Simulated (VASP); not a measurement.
# RbCl (Pm-3m) in VASP: further runs

Runs on RbCl. Level: r2SCAN. Tasks: single point.

Program: VASP 6.6.1. These are calculated values, not measurements. Logs are shortened: lines on timing, memory, paths and dates and some standing lists are left out, and cuts for length are marked.

## 1. The crystal as given

Symmetry: Pm-3m, No. 221, cubic system. The conventional cell has a = 3.936 Å, b = 3.936 Å, c = 3.936 Å, α = 90.00°, β = 90.00°, γ = 90.00°. Around Rb (site symmetry m-3m) lie 8 Cl at 3.41 Å. Cl (site symmetry m-3m) is surrounded by 8 Rb at 3.41 Å.

Measurements of this composition are mostly on another form, of space group No. 225.

## 2. Single point, r2SCAN

File POSCAR:

```
RbCl
1.0
    3.9359705100      0.0000000000      0.0000000000
    0.0000000000      3.9359705100      0.0000000000
    0.0000000000      0.0000000000      3.9359705100
Rb Cl
1 1
Direct
    0.0000000000      0.0000000000      0.0000000000
    0.5000000000      0.5000000000      0.5000000000
```

File INCAR.step1:

```
SYSTEM = RbCl
PREC = Accurate
ENCUT = 520
ISMEAR = 0
SIGMA = 0.05
LREAL = .FALSE.
LASPH = .TRUE.
NELM = 60
NBANDS = 15
GGA = PE
ALGO = Normal
EDIFF = 1E-4
LWAVE = .TRUE.
LCHARG = .FALSE.
```

File INCAR.step2:

```
SYSTEM = RbCl
PREC = Accurate
ENCUT = 520
EDIFF = 1E-6
ISMEAR = 0
SIGMA = 0.05
LREAL = .FALSE.
LASPH = .TRUE.
NELM = 60
ALGO = Normal
ISIF = 2
LWAVE = .FALSE.
LCHARG = .FALSE.
METAGGA = R2SCAN
LMIXTAU = .TRUE.
NBANDS = 15
ISTART = 1
```

File KPOINTS:

```
regular mesh
0
G
  6 6 6
  0 0 0
```

Potentials or basis: VASP PAW PBE potentials, release 64 (Rb_sv, Cl).

Run with:

```bash
cat potpaw_PBE.64/Rb_sv/POTCAR potpaw_PBE.64/Cl/POTCAR > POTCAR
cp INCAR.step1 INCAR
mpirun -np 1 vasp_std > vasp.out
cp INCAR.step2 INCAR
mpirun -np 1 vasp_std > vasp.out
```

OUTCAR:

```text
SYSTEM = RbCl
   PREC = Accurate
   ENCUT = 520
   EDIFF = 1E-6
   ISMEAR = 0
   LREAL = .FALSE.
   LASPH = .TRUE.
   NELM = 60
   ISIF = 2
   METAGGA = R2SCAN
   ISTART = 1

 ion  position               nearest neighbor table
   1  0.000  0.000  0.000-   2 3.41   2 3.41   2 3.41   2 3.41   2 3.41   2 3.41   2 3.41   2 3.41

   2  0.500  0.500  0.500-   1 3.41   1 3.41   1 3.41   1 3.41   1 3.41   1 3.41   1 3.41   1 3.41

  LATTYP: Found a simple cubic cell.
 ALAT       =     3.9359705100

  Lattice vectors:

 A1 = (   3.9359705100,   0.0000000000,   0.0000000000)
 A2 = (   0.0000000000,   3.9359705100,   0.0000000000)
 A3 = (   0.0000000000,   0.0000000000,   3.9359705100)

Analysis of symmetry for initial positions (statically):
=====================================================================
 Subroutine PRICEL returns:
 Original cell was already a primitive cell.

 Routine SETGRP: Setting up the symmetry group for a
 simple cubic supercell.

 Subroutine GETGRP returns: Found 48 space group operations
 (whereof 48 operations were pure point group operations)
 out of a pool of 48 trial point group operations.

The static configuration has the point symmetry O_h .

Analysis of symmetry for dynamics (positions and initial velocities):
=====================================================================
 Subroutine PRICEL returns:
 Original cell was already a primitive cell.

 Routine SETGRP: Setting up the symmetry group for a
 simple cubic supercell.

 Subroutine GETGRP returns: Found 48 space group operations
 (whereof 48 operations were pure point group operations)
 out of a pool of 48 trial point group operations.

The dynamic configuration has the point symmetry O_h .

 Subroutine INISYM returns: Found 48 space group operations
 (whereof 48 operations are pure point group operations),
 and found     1 'primitive' translations

----------------------------------------------------------------------------------------

                                     Primitive cell

  volume of cell :      60.9755

  direct lattice vectors                    reciprocal lattice vectors
     3.935970510  0.000000000  0.000000000     0.254066944  0.000000000  0.000000000
     0.000000000  3.935970510  0.000000000     0.000000000  0.254066944  0.000000000
     0.000000000  0.000000000  3.935970510     0.000000000  0.000000000  0.254066944

  length of vectors
     3.935970510  3.935970510  3.935970510     0.254066944  0.254066944  0.254066944

  position of ions in fractional coordinates (direct lattice)
     0.000000000  0.000000000  0.000000000
     0.500000000  0.500000000  0.500000000

  ion indices of the primitive-cell ions
   primitive index   ion index
                 1           1
                 2           2

----------------------------------------------------------------------------------------

 KPOINTS: regular mesh

Automatic generation of k-mesh.
 Grid dimensions read from file:
 generate k-points for:    6    6    6

 Generating k-lattice:

  Cartesian coordinates                     Fractional coordinates (reciprocal lattice)
     0.042344491  0.000000000  0.000000000     0.166666667  0.000000000  0.000000000
     0.000000000  0.042344491  0.000000000     0.000000000  0.166666667  0.000000000
     0.000000000  0.000000000  0.042344491     0.000000000  0.000000000  0.166666667

  Length of vectors
     0.042344491  0.042344491  0.042344491

  Shift w.r.t. Gamma in fractional coordinates (k-lattice)
     0.000000000  0.000000000  0.000000000

 Subroutine IBZKPT returns following result:
 ===========================================

 Found     20 irreducible k-points:

 Following reciprocal coordinates:
            Coordinates               Weight
  0.000000  0.000000  0.000000      1.000000
  0.166667  0.000000  0.000000      6.000000
  0.333333  0.000000  0.000000      6.000000
  0.500000  0.000000  0.000000      3.000000
  0.166667  0.166667  0.000000     12.000000
  0.333333  0.166667  0.000000     24.000000
[... 12 lines left out ...]
  0.500000  0.500000  0.333333      6.000000
  0.500000  0.500000  0.500000      1.000000
   k-points           NKPTS =     20   k-points in BZ     NKDIM =     20   number of bands    NBANDS=     15
   number of dos      NEDOS =    301   number of ions     NIONS =      2
   total plane-waves  NPLWV =  27000
   dimension x,y,z NGX =    30 NGY =   30 NGZ =   30
   dimension x,y,z NGXF=    60 NGYF=   60 NGZF=   60
   ions per type =               1   1
   NGX,Y,Z   is equivalent  to a cutoff of  12.67, 12.67, 12.67 a.u.
   NGXF,Y,Z  is equivalent  to a cutoff of  25.34, 25.34, 25.34 a.u.
 SYSTEM =  RbCl
   PREC   = accura    normal or accurate (medium, high low for compatibility)
   ISTART =      1    job   : 0-new  1-cont  2-samecut
   ICHARG =      0    charge: 1-file 2-atom 10-const
   ISPIN  =      1    spin polarized calculation?
   LNONCOLLINEAR =      F non collinear calculations
   LSORBIT =      F    spin-orbit coupling
   LASPH  =      T    aspherical Exc in radial PAW
   ENCUT  =  520.0 eV  38.22 Ry    6.18 a.u.   7.32  7.32  7.32*2*pi/ulx,y,z
   NELM   =     60;   NELMIN=  2; NELMDL=  0     # of ELM steps
   EDIFF  = 0.1E-05   stopping-criterion for ELM
   LREAL  =      F    real-space projection
   EDIFFG = 0.1E-04   stopping-criterion for IOM
   NSW    =      0    number of steps for IOM
   IBRION =     -1    ionic relax: 0-MD 1-quasi-New 2-CG
   NFREE  =      0    steps in history (QN), initial steepest desc. (CG)
   ISIF   =      2    stress and relaxation
   ISYM   =      2    0-nonsym 1-usesym 2-fastsym
   POTIM  = 0.5000    time-step for ionic-motion
   TEBEG  =    0.0;   TEEND  =   0.0 temperature during run
   PSTRESS=    0.0 pullay stress
   NELECT =      16.0000    total number of electrons
   NUPDOWN=      -1.0000    fix difference up-down
   EMIN   =  10.00;   EMAX   =-10.00  energy-range for DOS
   EFERMI =   0.00;   METHOD = LEGACY
   ISMEAR =     0;   SIGMA  =   0.05  broadening in eV -4-tet -1-fermi 0-gaus
   EFERMI_NEDOS =   21; number of points for ismear=-14 and -15
   IALGO  =     38    algorithm
   IMIX   =      4    mixing-type and parameters
     AMIX     =   0.40;   BMIX     =  1.00
     AMIX_MAG =   1.60;   BMIX_MAG =  1.00
  volume/ion in A,a.u.               =      30.49       205.74
  Fermi-wavevector in a.u.,A,eV,Ry     =   1.048085  1.980593 14.945745  1.098481
  Thomas-Fermi vector in A             =   2.182992
   LORBIT       =      0    0 simple, 1 ext, 2 COOP (PROOUT), +10 PAW based schemes
   METAGGA = R2SCAN    functional components
   LHFCALC =     F    Hartree Fock is set to
   AEXX    =    0.0000 exact exchange contribution
   IVDW    =     0    specifies the selected vdW correction
   LEPSILON=     F    determine dielectric tensor
   LRPA    =     F    only Hartree local field effects (RPA)
 non-spin polarized calculation
 Gauss-broadening in eV      SIGMA  =   0.05
  energy-cutoff  :      520.00
  volume of cell :       60.98
 maximum number of plane-waves:      1662
 NGX is ok and might be reduce to    30
   NGX = 15   NGY = 15   NGZ = 15

 number of electron      15.9999996 magnetization

 Free energy of the ion-electron system (eV)
  ---------------------------------------------------
  ext. energy  EPLUGINS =         0.00000000
  ---------------------------------------------------
  free energy    TOTEN  =       -24.34312478 eV

  energy without entropy =      -24.34312478  energy(sigma->0) =      -24.34312478

 E-fermi :  -0.8171     XC(G=0):  -8.5936

 val. band max:       -1.1457245679   @ k =   0.5000   0.5000   0.0000
 cond. band min:       4.6058932657   @ k =   0.0000   0.0000   0.0000
 fundamental gap:      5.7516178335
 Fermi energy:        -0.8171068925

 k-point     1 :       0.0000    0.0000    0.0000
  band No.  band energies     occupation
      1     -26.4512      2.00000
      2     -14.0921      2.00000
      3      -9.8227      2.00000
      4      -9.8227      2.00000
      5      -9.8227      2.00000
      6      -1.2386      2.00000
      7      -1.2386      2.00000
      8      -1.2386      2.00000
      9       4.6059      0.00000
     10       5.6523      0.00000
     11       5.6523      0.00000
     12      10.6597      0.00000
     13      10.6597      0.00000
     14      10.6597      0.00000
     15      13.5469      0.00000

 k-point     2 :       0.1667    0.0000    0.0000
  band No.  band energies     occupation
      1     -26.4421      2.00000
      2     -14.0954      2.00000
      3      -9.8826      2.00000
      4      -9.8055      2.00000
      5      -9.8055      2.00000
      6      -1.6585      2.00000
      7      -1.2642      2.00000
      8      -1.2642      2.00000
      9       5.2500      0.00000
     10       5.8808      0.00000
     11       6.2709      0.00000
     12      10.4893      0.00000
     13      10.4893      0.00000
     14      10.8413      0.00000
     15      12.2288      0.00000

 k-point     3 :       0.3333    0.0000    0.0000
  band No.  band energies     occupation
      1     -26.4238      2.00000
      2     -14.1052      2.00000
      3      -9.9884      2.00000
      4      -9.7706      2.00000
      5      -9.7706      2.00000
      6      -2.3505      2.00000
      7      -1.3175      2.00000
      8      -1.3175      2.00000
      9       6.5043      0.00000
     10       6.6557      0.00000
     11       7.5471      0.00000
     12      10.3306      0.00000
     13      10.3306      0.00000
     14      10.3467      0.00000
     15      11.2994      0.00000
[... 271 lines left out ...]
 k-point    19 :       0.5000    0.5000    0.3333
  band No.  band energies     occupation
      1     -26.3580      2.00000
      2     -13.8071      2.00000
      3     -10.1759      2.00000
      4     -10.1759      2.00000
      5     -10.0389      2.00000
      6      -2.2755      2.00000
      7      -2.2755      2.00000
      8      -2.1039      2.00000
      9       8.0000      0.00000
     10       8.6464      0.00000
     11       8.7176      0.00000
     12       8.7176      0.00000
     13      10.2506      0.00000
     14      10.2506      0.00000
     15      13.0095      0.00000

 k-point    20 :       0.5000    0.5000    0.5000
  band No.  band energies     occupation
      1     -26.3502      2.00000
      2     -13.7767      2.00000
      3     -10.1439      2.00000
      4     -10.1439      2.00000
      5     -10.1439      2.00000
      6      -2.3693      2.00000
      7      -2.3693      2.00000
      8      -2.3693      2.00000
      9       9.2555      0.00000
     10       9.2555      0.00000
     11       9.2555      0.00000
     12       9.4119      0.00000
     13       9.4119      0.00000
     14       9.4119      0.00000
     15      13.0605      0.00000

------------------------ aborting loop because EDIFF is reached ----------------------------------------

  FORCE on cell =-STRESS in cart. coord.  units (eV):
  Direction    XX          YY          ZZ          XY          YZ          ZX
  --------------------------------------------------------------------------------------
  -------------------------------------------------------------------------------------
  Total       -0.0206312     -0.0206312     -0.0206312     -0.0000000      0.0000000     -0.0000000
  in kB       -0.5421012     -0.5421012     -0.5421012     -0.0000000      0.0000000     -0.0000000
  external PRESSURE =      -0.5421012 kB  Pullay stress =       0.0000000 kB

 VOLUME and BASIS-vectors are now :
 -----------------------------------------------------------------------------
  energy-cutoff  :      520.00
  volume of cell :       60.98
      direct lattice vectors                 reciprocal lattice vectors
     3.935970510  0.000000000  0.000000000     0.254066944  0.000000000  0.000000000
     0.000000000  3.935970510  0.000000000     0.000000000  0.254066944  0.000000000
     0.000000000  0.000000000  3.935970510     0.000000000  0.000000000  0.254066944

 POSITION                                       TOTAL-FORCE (eV/Angst)
 -----------------------------------------------------------------------------------
      0.00000      0.00000      0.00000         0.000000      0.000000      0.000000
      1.96799      1.96799      1.96799         0.000000      0.000000      0.000000
 -----------------------------------------------------------------------------------
    total drift:                                0.000000      0.000000     -0.000000

  FREE ENERGIE OF THE ION-ELECTRON SYSTEM (eV)
  ---------------------------------------------------
  free  energy   TOTEN  =       -24.3431247802 eV

  energy  without entropy=      -24.3431247802  energy(sigma->0) =      -24.34312478
```

It took 48 s on 1 thread of Intel Xeon Platinum 8488C (Sapphire Rapids), shared host; peak memory 0.18 GiB.

What came out:

* Free energy: -24.3431 eV
* Pressure: -0.1 GPa
* Band gap on the k mesh: 5.75 eV, indirect (least direct gap 5.84 eV)

Levels at points of the mesh, in eV from the valence-band top:
```
           k point  band 5  band 6  band 7  band 8  band 9  band 10  band 11  band 12
(0.00, 0.00, 0.00)   -8.68   -0.09   -0.09   -0.09    5.75     6.80     6.80    11.81
(0.50, 0.00, 0.00)   -8.61   -1.50   -0.20   -0.20    8.17     8.90     9.09    10.51
(0.50, 0.50, 0.00)   -8.56   -0.85   -0.85    0.00    6.86     7.64     9.60     9.60
(0.50, 0.50, 0.50)   -9.00   -1.22   -1.22   -1.22   10.40    10.40    10.40    10.56
```

Caveat: the PAW data sets were made with another functional, which shifts forces and pressure a little. A k mesh can miss the band edges.

## 3. Single point, r2SCAN

POSCAR is that of step 2.

File INCAR.step1:

```
SYSTEM = RbCl
ALGO     = Normal         ! electronic algorithm
EDIFF    = 1E-4           ! SCF threshold, eV
ENCUT    = 520            ! plane-wave cutoff, eV
GGA      = PE             ! functional
ISMEAR   = 0              ! smearing method
LASPH    = .True.         ! aspherical terms in the spheres
LCHARG   = .False.        ! write CHGCAR
LREAL    = .False.        ! projectors in reciprocal space
LWAVE    = .True.         ! write WAVECAR
NBANDS   = 15             ! bands
NELM     = 80             ! most SCF steps
PREC     = Accurate       ! precision mode
SIGMA    = 0.05           ! smearing width, eV
```

File INCAR.step2:

```
SYSTEM = RbCl
ALGO     = Normal         ! electronic algorithm
EDIFF    = 1E-7           ! SCF threshold, eV
ENCUT    = 520            ! plane-wave cutoff, eV
ISIF     = 2              ! what is computed and relaxed
ISMEAR   = 0              ! smearing method
ISTART   = 1            
LASPH    = .True.         ! aspherical terms in the spheres
LCHARG   = .False.        ! write CHGCAR
LMIXTAU  = .True.       
LREAL    = .False.        ! projectors in reciprocal space
LWAVE    = .False.        ! write WAVECAR
METAGGA  = R2SCAN         ! meta-GGA
NBANDS   = 15             ! bands
NELM     = 80             ! most SCF steps
PREC     = Accurate       ! precision mode
SIGMA    = 0.05           ! smearing width, eV
```

File KPOINTS:

```
k-points
0
Gamma
  6 6 6
  0 0 0
```

Potentials or basis: VASP PAW PBE potentials, release 64 (Rb_sv, Cl).

Run with:

```bash
cat potpaw_PBE.64/Rb_sv/POTCAR potpaw_PBE.64/Cl/POTCAR > POTCAR
cp INCAR.step1 INCAR
mpirun -np 1 vasp_std > vasp.out
cp INCAR.step2 INCAR
mpirun -np 1 vasp_std > vasp.out
```

It took 49 s on 1 thread of Intel Xeon Platinum 8488C (Sapphire Rapids), shared host; peak memory 0.17 GiB.

The run converged. Its results:

```
Free energy            : -24.3431 eV
Pressure               : -0.1 GPa
Band gap on the k mesh : 5.75 eV, indirect (least direct gap 5.84 eV)
```

Levels at points of the mesh, in eV from the valence-band top:
```tsv
k point	band 6	band 7	band 8	band 9	band 10	band 11
(0.00, 0.00, 0.00)	-0.09	-0.09	-0.09	5.75	6.80	6.80
(0.50, 0.00, 0.00)	-1.50	-0.20	-0.20	8.17	8.90	9.09
(0.50, 0.50, 0.00)	-0.85	-0.85	0.00	6.86	7.64	9.60
(0.50, 0.50, 0.50)	-1.22	-1.22	-1.22	10.40	10.40	10.40
```

Caveat: the PAW data sets were made with another functional, which shifts forces and pressure a little. r2SCAN opens gaps a little over a GGA but as a rule still falls short of measured ones.
